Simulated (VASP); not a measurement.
# VASP 6.6.1, PBE single-point calculation, CsI (strained measured structure)

INCAR

```
ENCUT = 520
LELF = .TRUE.
ISIF = 2
PREC = Accurate
SIGMA = 0.02
NELM = 120
EDIFF = 1E-7
ISMEAR = -1
IBRION = -1
LCHARG = .TRUE.
LREAL = .FALSE.
LWAVE = .FALSE.
GGA = PE
NBANDS = 15
LASPH = .TRUE.
NSW = 0
```

KPOINTS

```
KPOINTS created by Atomic Simulation Environment
0
Gamma
6 6 6
0 0 0
```

KPOINTS_OPT

```
special points
5
Reciprocal
0.0000000000 0.0000000000 0.0000000000 1
0.0000000000 0.5000000000 0.0000000000 1
0.5000000000 0.5000000000 0.0000000000 1
0.5000000000 0.5000000000 0.5000000000 1
0.0000000000 0.5000000000 0.5000000000 1
```

POSCAR

```
Cs I
 1.0000000000000000
     4.3481872847999998    0.0000000000000000    0.0000000000000000
     0.0000000000000000    4.3481872847999998    0.0000000000000000
     0.0000000000000000    0.0000000000000000    4.3481872847999998
 Cs  I
   1   1
Cartesian
  0.0000000000000000  0.0000000000000000  0.0000000000000000
  2.1740936423999995  2.1740936423999995  2.1740936423999995
```

VASP ran with the recommended PBE PAW datasets (16 valence electrons in the cell).

Command

```
mpirun -np 1 vasp_std
```

From OUTCAR

```
k-points           NKPTS =     20   k-points in BZ     NKDIM =     20   number of bands    NBANDS=     15

   NELECT =      16.0000    total number of electrons

   dimension x,y,z NGX =    32 NGY =   32 NGZ =   32
   dimension x,y,z NGXF=    64 NGYF=   64 NGZF=   64

  energy-cutoff  :      520.00
  volume of cell :       82.21
      direct lattice vectors                 reciprocal lattice vectors
     4.348187285  0.000000000  0.000000000     0.229980894  0.000000000  0.000000000
     0.000000000  4.348187285  0.000000000     0.000000000  0.229980894  0.000000000
     0.000000000  0.000000000  4.348187285     0.000000000  0.000000000  0.229980894

 k-points in reciprocal lattice and weights: KPOINTS created by Atomic Simulation Env
   0.00000000  0.00000000  0.00000000       0.005
   0.16666667  0.00000000  0.00000000       0.028
   0.33333333  0.00000000  0.00000000       0.028
   0.50000000  0.00000000  0.00000000       0.014
   0.16666667  0.16666667  0.00000000       0.056
   0.33333333  0.16666667  0.00000000       0.111
   0.50000000  0.16666667  0.00000000       0.056
   0.33333333  0.33333333  0.00000000       0.056
   ...

 E-fermi :   2.2341

 k-point     1 :       0.0000    0.0000    0.0000
  band No.  band energies     occupation
      1     -18.4755      2.00000
      2      -9.1354      2.00000
      3      -5.1513      2.00000
      4      -5.1513      2.00000
      5      -5.1513      2.00000
      6       1.7298      2.00000
      7       1.7298      2.00000
      8       1.7298      2.00000
      9       5.6821      0.00000
     10       5.6821      0.00000
     11       6.2130      0.00000
     12       9.8377      0.00000
     13       9.8377      0.00000
     14       9.8377      0.00000
     15      12.4205      0.00000

 k-point     2 :       0.1667    0.0000    0.0000
  band No.  band energies     occupation
      1     -18.4634      2.00000
      2      -9.1506      2.00000
      3      -5.1966      2.00000
      4      -5.1233      2.00000
      5      -5.1233      2.00000
      6       1.1169      2.00000
      7       1.6587      2.00000
      8       1.6587      2.00000
      9       5.8707      0.00000
     10       6.3568      0.00000
     11       6.9803      0.00000
     12       9.7558      0.00000
     13       9.7558      0.00000
     14       9.9844      0.00000
     15      11.0002      0.00000

 k-point     3 :       0.3333    0.0000    0.0000
  band No.  band energies     occupation
      1     -18.4391      2.00000
      2      -9.1867      2.00000
      3      -5.2583      2.00000
      4      -5.0658      2.00000
      5      -5.0658      2.00000
      6       0.2101      2.00000
      7       1.5124      2.00000
      8       1.5124      2.00000
      9       6.3974      0.00000
     10       7.8659      0.00000
     11       8.4218      0.00000
     12       9.3405      0.00000
     13       9.8545      0.00000
     14       9.8545      0.00000
     15      10.3579      0.00000

 k-point     4 :       0.5000    0.0000    0.0000
  band No.  band energies     occupation
      1     -18.4268      2.00000
      2      -9.2076      2.00000
      3      -5.2744      2.00000
      4      -5.0363      2.00000
      5      -5.0363      2.00000
      6      -0.1662      2.00000
      7       1.4372      2.00000
      8       1.4372      2.00000
      9       6.8748      0.00000
     10       8.4718      0.00000
     11       8.9419      0.00000
     12       9.1944      0.00000
     13      10.1715      0.00000
     14      10.1715      0.00000
     15      10.6209      0.00000

 k-point     5 :       0.1667    0.1667    0.0000
  band No.  band energies     occupation
      1     -18.4518      2.00000
      2      -9.1446      2.00000
      3      -5.3052      2.00000
      4      -5.0982      2.00000
      5      -5.0958      2.00000
      6       0.9308      2.00000
      7       1.4033      2.00000
      8       1.6265      2.00000
      9       6.2761      0.00000
     10       6.8222      0.00000
     11       7.2551      0.00000
     12       9.1324      0.00000
     13       9.6680      0.00000
     14      10.5906      0.00000
     15      11.5216      0.00000

 k-point     6 :       0.3333    0.1667    0.0000
  band No.  band energies     occupation
      1     -18.4283      2.00000
      2      -9.1382      2.00000
      3      -5.3937      2.00000
      4      -5.1509      2.00000
      5      -5.0468      2.00000
      6       0.3505      2.00000
      7       1.2812      2.00000
      8       1.5547      2.00000
      9       6.7372      0.00000
     10       7.6566      0.00000
     11       8.2539      0.00000
     12       8.9028      0.00000
     13       9.7626      0.00000
     14      10.1908      0.00000
     15      10.6264      0.00000

 k-point     7 :       0.5000    0.1667    0.0000
  band No.  band energies     occupation
      1     -18.4164      2.00000
      2      -9.1381      2.00000
      3      -5.3783      2.00000
      4      -5.2302      2.00000
      5      -5.0204      2.00000
      6       0.0857      2.00000
      7       1.2434      2.00000
      8       1.5150      2.00000
      9       6.9707      0.00000
     10       8.0007      0.00000
     11       8.8475      0.00000
     12       9.2602      0.00000
     13       9.3589      0.00000
     14       9.4316      0.00000
     15      10.9459      0.00000

 k-point     8 :       0.3333    0.3333    0.0000
  band No.  band energies     occupation
      1     -18.4065      2.00000
      2      -9.0376      2.00000
      3      -5.5938      2.00000
      4      -5.3772      2.00000
      5      -5.0080      2.00000
      6       0.5554      2.00000
      7       0.9848      2.00000
      8       1.6407      2.00000
      9       6.6114      0.00000
     10       7.2604      0.00000
     11       8.2225      0.00000
     12       9.0195      0.00000
     13       9.3906      0.00000
     14      10.1596      0.00000
     15      11.4983      0.00000

 k-point     9 :       0.5000    0.3333    0.0000
  band No.  band energies     occupation
      1     -18.3955      2.00000
      2      -8.9854      2.00000
      3      -5.6051      2.00000
      4      -5.5742      2.00000
      5      -4.9883      2.00000
      6       0.5781      2.00000
      7       0.9463      2.00000
      8       1.6843      2.00000
      9       6.3889      0.00000
     10       7.1007      0.00000
     11       8.2348      0.00000
     12       8.3016      0.00000
     13       9.9247      0.00000
     14      11.5071      0.00000
     15      11.8290      0.00000

 k-point    10 :       0.5000    0.5000    0.0000
  band No.  band energies     occupation
      1     -18.3850      2.00000
      2      -8.9005      2.00000
      3      -5.7296      2.00000
      4      -5.7296      2.00000
      5      -4.9720      2.00000
      6       0.8313      2.00000
      7       0.8313      2.00000
      8       1.7773      2.00000
      9       5.9746      0.00000
     10       6.7550      0.00000
     11       7.8798      0.00000
     12       7.8798      0.00000
     13      12.0907      0.00000
     14      12.1328      0.00000
     15      12.4474      0.00000

 k-point    11 :       0.1667    0.1667    0.1667
  band No.  band energies     occupation
      1     -18.4405      2.00000
      2      -9.1251      2.00000
      3      -5.2714      2.00000
      4      -5.2714      2.00000
      5      -5.0535      2.00000
      6       0.9612      2.00000
      7       1.3067      2.00000
      8       1.3067      2.00000
      9       6.9259      0.00000
     10       6.9259      0.00000
     11       7.7300      0.00000
     12       9.0510      0.00000
     13       9.0510      0.00000
     14      10.0565      0.00000
     15      12.0271      0.00000

 k-point    12 :       0.3333    0.1667    0.1667
  band No.  band energies     occupation
      1     -18.4177      2.00000
      2      -9.0897      2.00000
      3      -5.4212      2.00000
      4      -5.2014      2.00000
      5      -5.1477      2.00000
      6       0.4915      2.00000
      7       1.1097      2.00000
      8       1.3812      2.00000
      9       7.1865      0.00000
     10       7.7676      0.00000
     11       8.1976      0.00000
     12       9.0689      0.00000
     13       9.1680      0.00000
     14       9.5295      0.00000
     15      11.2598      0.00000

 k-point    13 :       0.5000    0.1667    0.1667
  band No.  band energies     occupation
      1     -18.4062      2.00000
      2      -9.0743      2.00000
      3      -5.4437      2.00000
      4      -5.2399      2.00000
      5      -5.1652      2.00000
      6       0.2427      2.00000
      7       1.0096      2.00000
      8       1.4883      2.00000
      9       7.3616      0.00000
     10       7.7848      0.00000
     11       7.8757      0.00000
     12       9.1339      0.00000
     13      10.0391      0.00000
     14      10.2853      0.00000
     15      10.9406      0.00000

 ...

  Total        1.8746699      1.8746699      1.8746699     -0.0000000     -0.0000000      0.0000000
  in kB       36.5351304     36.5351304     36.5351304     -0.0000000     -0.0000000      0.0000000
  external PRESSURE =      36.5351304 kB  Pullay stress =       0.0000000 kB

 POSITION                                       TOTAL-FORCE (eV/Angst)
 -----------------------------------------------------------------------------------
      0.00000      0.00000      0.00000         0.000000      0.000000      0.000000
      2.17409      2.17409      2.17409         0.000000      0.000000      0.000000
 -----------------------------------------------------------------------------------
    total drift:                                0.000000      0.000000     -0.000000

  FREE ENERGIE OF THE ION-ELECTRON SYSTEM (eV)
  ---------------------------------------------------
  free  energy   TOTEN  =        -5.2611469894 eV

  energy  without entropy=       -5.2611469894  energy(sigma->0) =       -5.26114699
```

The gap between bands v and c is 3.90 eV and the least direct gap is 3.95 eV. The pressure is 3.7 GPa.

Band v is the last that the valence electrons fill when counted band by band, and c is the next.

The run took about 25 s on one core of a shared host (Intel Xeon Platinum 8488C) and held 0.2 GiB at most.
